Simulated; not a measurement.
NaInO2 under strains and displacements

Computed with DFT PBEsol, scalar-relativistic, plane waves, PAW.

Settings: cutoff 420 eV, Γ-centred mesh 12×12×12 on the computed 4-atom cell, Gaussian smearing of 0.02 eV; no spin polarisation.

Reference cell:

```
Na In O
1.0
     1.62288    0.93697    5.42613
    -1.62288    0.93697    5.42613
     0.00000   -1.87394    5.42613
Na In O
1 1 2
Direct
  0.50000 0.50000 0.50000
  0.00000 0.00000 0.00000
  0.73845 0.73845 0.73845
  0.26155 0.26155 0.26155
```

Each variant moves atoms of this cell by the vectors given, if any (Å), and then applies a symmetric strain (tensor components, Cartesian axes). The reference cell isn't relaxed at this level. Energies are per atom at zero smearing, counted from the lowest variant. Pressure is positive in compression.

1. strain (xx yy zz yz xz xy, %) -3.96 -3.96 -0.96 0.00 0.00 0.00; moves: O3 (0.000, 0.000, 0.212); O4 (0.000, 0.000, -0.212)
2. strain (xx yy zz yz xz xy, %) 4.59 4.72 3.16 -0.06 -0.12 0.69; moves: Na1 (0.042, 0.276, -0.170); In2 (-0.100, 0.012, -0.036); O3 (0.078, -0.278, 0.220); O4 (-0.019, -0.010, -0.014)
3. strain (xx yy zz yz xz xy, %) 0.33 0.33 -5.67 0.00 0.00 0.00; moves: O3 (0.000, 0.000, -0.085); O4 (0.000, 0.000, 0.085)
4. strain (xx yy zz yz xz xy, %) 1.75 5.16 2.56 1.35 0.00 0.00; moves: Na1 (0.000, 0.242, -0.311); In2 (0.000, -0.201, -0.005); O3 (0.000, 0.005, 0.124); O4 (0.000, -0.045, 0.192)

```tsv
result	ΔE (meV/atom)	P (GPa)	largest force (eV/Å)	gap on mesh (eV)
A	82.7	4.95	2.46	1.82
B	282.7	-6.39	5.30	1.15
C	101.9	-2.14	1.75	1.53
D	0.0	11.21	1.63	2.25
```

(1) Which variant gave which result?

## Answers

(1) A is 1, B is 2, C is 4, D is 3.

Time and hardware: 4 timed runs behind this (PBEsol single point; inputs of 4 atoms) took 16 s to 2.6 min of wall time each, on one thread (processor not recorded). Launch command: `dft run input.yaml --threads 1 --pin off --max-ram 1331MiB --backend cpu --events-out ev --progress --plain --runs-dir out`. The program was a development build.
